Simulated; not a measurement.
A crystal relaxed with r2SCAN has space group Fddd:1 (No. 70) and a = 4.718 Å, b = 8.257 Å, c = 8.706 Å.

```json
{"atom": "Xx", "site": "16f", "x": "0.2500", "y": "0.9173", "z": "0.7500"}
{"atom": "Os", "site": "8b", "x": "0.7500", "y": "0.7500", "z": "0.7500"}
```

The r2SCAN gap is indirect, 0.91 eV (Γ to Γ–Σ₀ (0.75 of the way from Γ)), below the direct gap of 1.06 eV at L. The lowest empty level at L lies only 22 meV higher, so the place of the conduction bottom isn't settled. With HSE06 the valence top lies at Γ and the conduction bottom at Γ–Σ₀ (0.75 of the way from Γ), 1.29 eV higher; the smallest vertical gap, at L, is 1.58 eV. The lowest empty level at L lies only 5 meV higher, so the place of the conduction bottom isn't settled. Meshes: r2SCAN 8×8×8, HSE06 4×4×4. r2SCAN's ε∞ is 23.4, 21.0 and 21.9 along x, y and z.

**Question.** Which element is Xx?
A. B
B. Ga
C. In
D. Al

**Answer.** B. Xx is Ga: Ga₂Os (Fddd) from a database of computed structures. Ga has 5 Os at 2.57–2.75 Å and 5 Ga at 2.57–2.76 Å; Os has 10 Ga at 2.57–2.75 Å.

Calculated for a static, non-magnetic cell.

Spin-orbit coupling is left out, which matters wherever the heavy atoms make up the band edges.

The meshes of the hybrids are coarse, so their gaps aren't converged to the digits shown.

Cost: 8 timed runs behind this (inputs of 6 atoms) took 2.3 s to 2.8 min of wall time each (median 10 s), on 4 threads of AMD EPYC 9R45 (Zen 5). Among them: r2SCAN single point, 5.5 s; r2SCAN relaxation, 15 s; HSE06 single point, 44 s. Each time covers all that its run computed. The hosts were shared, and the program was a development build.
